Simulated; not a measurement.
Runs of the program on CaS (Oldhamite). It takes space group Fm-3m (No. 225, cubic). Conventional cell: a = 5.686 Å, b = 5.686 Å, c = 5.686 Å, α = 90.00°, β = 90.00°, γ = 90.00°. Ca (site symmetry m-3m) has 6 S at 2.84 Å as nearest neighbours. S (site symmetry m-3m) has 6 Ca at 2.84 Å as nearest neighbours.

```tsv
task	level	potentials or basis	k mesh	cutoff (eV)	smearing	basis error allowed	gap on the mesh (eV)	V0 of scaled cells (Å³/atom)	B0 (GPa)
equation of state	r2SCAN	all-electron LAPW, scalar-relativistic	8 × 8 × 8	-	fermi-dirac 0.05 eV	0.001 eV/atom	-	(a)	61
equation of state	PBEsol	all-electron LAPW, scalar-relativistic	8 × 8 × 8	-	fermi-dirac 0.05 eV	0.001 eV/atom	-	22.34	(b)
phonons	PBE	all-electron LAPW, scalar-relativistic	8 × 8 × 8	177	fermi-dirac 0.05 eV	0.001 eV/atom	2.35	-	-
dielectric tensor	PBE	all-electron PAW datasets made for the crystal	8 × 8 × 8	270	fixed	-	2.35	-	-
single point	PBE	all-electron LAPW, scalar-relativistic	5 × 5 × 5	167	fermi-dirac 0.03 eV	0.001 eV/atom	2.48	-	-
```

Alike in all rows: no spin polarisation; cell as given.

Estimate the missing entries.

(a) 23.10; (b) 62.

Caveats: an odd mesh through Γ misses points on the zone boundary, where band edges often lie (some runs).

The runs don't all hold the same shells in valence.

Time and hardware: 5 timed runs behind this took 2.1 to 40 s of wall time each (median 24 s), on one thread of AMD EPYC 7R43 (Zen 3). Among them: PBE single point (2 atoms), 2.1 s; PBE phonon run, 20 s; PBEsol equation of state (2 atoms), 29 s; r2SCAN equation of state (2 atoms), 40 s. The times give a sense of scale, and aren't a controlled comparison. The hosts were shared, and the program was a development build.
